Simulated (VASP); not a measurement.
Runs of VASP 6.6.1 on TlF. Symmetry: Aem2, No. 39, orthorhombic system. The conventional cell has a = 6.123 Å, b = 5.350 Å, c = 5.350 Å, α = 90.00°, β = 90.00°, γ = 90.00°. Tl (site symmetry m) has 4 F at 2.43 to 2.76 Å as nearest neighbours. F (site symmetry m) has 4 Tl at 2.43 to 2.76 Å as nearest neighbours. 

| cell | gap on the mesh (eV) | pressure (GPa) | largest force (eV/Å) |
| --- | --- | --- | --- |
| all F atoms moved -0.150 Å, as atom 3 along Cartesian [1 1 0] | 2.96 | -3.8 | 0.28 |
| all F atoms moved +0.037 Å, as atom 3 along Cartesian [1 1 0] | 2.96 | (b) | (c) |
| all F atoms moved +0.188 Å, as atom 3 along Cartesian [1 1 0] | 2.97 | -3.7 | (a) |
| all F atoms moved +0.263 Å, as atom 3 along Cartesian [1 1 0] | 2.97 | -3.4 | 0.24 |

Alike in all rows: task single point; level LDA; potentials or basis VASP PAW LDA potentials, release 64 (Tl_d, F); no spin polarisation; k mesh 6 × 6 × 4; cutoff (eV) 520; smearing gaussian 0.05 eV.

Task: Estimate the missing entries.

Result: (a) 0.27; (b) -4.0; (c) 0.30.

Caveats: spin-orbit coupling is left out, which as a rule narrows the gap of such compounds by several tenths of an eV.

A k mesh can miss the band edges, and the runs leave out spin-orbit coupling on Tl.

Cost: 4 timed runs behind this (LDA single point; inputs of 4 atoms) took 38 to 44 s of wall time each, on one MPI rank of Intel Xeon 6975P-C (Granite Rapids). Launch command: `mpirun -np 1 vasp_std > vasp.out`. The hosts were shared with other jobs.
